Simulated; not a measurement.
# YSnAu, a database entry at a rescaled volume

```yaml
crystal:
  lattice:
    - [2.32664, 4.02985, 0.00000]
    - [-2.32664, 4.02985, 0.00000]
    - [0.00000, 0.00000, 7.40086]
  atoms:
    - { symbol: Sn, position: [0.66670, 0.66660, 0.47249] }
    - { symbol: Sn, position: [0.33340, 0.33330, 0.97249] }
    - { symbol: Y, position: [0.00000, 0.00000, 0.24980] }
    - { symbol: Y, position: [0.00000, 0.00000, 0.74980] }
    - { symbol: Au, position: [0.66670, 0.66660, 0.07000] }
    - { symbol: Au, position: [0.33340, 0.33330, 0.57000] }
```

The numbers come from plane-wave PAW DFT: PBE, no spin polarisation, 420 eV, 8×8×5 Γ-centred k points, fermi-dirac occupations (width 0.1 eV). Nothing was relaxed.

**Question.** What is the formation energy?

**Answer.** -0.84 eV an atom against the elements' usual phases (free molecules for gases, crystals otherwise, with no correction for O₂ or N₂), so it is bound against them; other compounds may still compete. Relaxing would lower it.

**Question.** What do density and ELF say about some of the short contacts?

**Answer.** Sn–Au at 2.78 Å: least valence density 0.35 e/Å³ and ELF 0.36 there. Y–Au at 3.00 Å: least valence density 0.22 e/Å³ and ELF 0.16 there. Sn–Y at 3.15 Å: least valence density 0.16 e/Å³ and ELF 0.18 there. These are pseudo-fields; inside the PAW spheres they differ from the all-electron ones.

**Question.** What happens at the Fermi level?

**Answer.** It is a metal, with about 0.49 states/eV a cell as the mean within 0.25 eV of the Fermi level, mostly Y d (60 %) and Sn p (21 %).

**Question.** What does the stress say?

**Answer.** The pressure is 2.8 GPa (compression positive), so with the atoms held at these fractions the cell would first expand. The principal stresses 2.1, 3.2, 3.2 GPa differ, so its shape would change too.

**Question.** Are the atoms at rest?

**Answer.** Nearly at rest: the largest force is 0.049 eV/Å.

**Question.** Which element gives electrons and which takes them?

**Answer.** Bader charges in e: Y +1.59, Sn -0.25, Au -1.34. In the mean Y gives up most and Au takes most.

Origin: a database entry at a rescaled volume.

The run behind this (6 atoms in its input) took 77 s (wall time) on one thread (processor not recorded). The program was a development build.
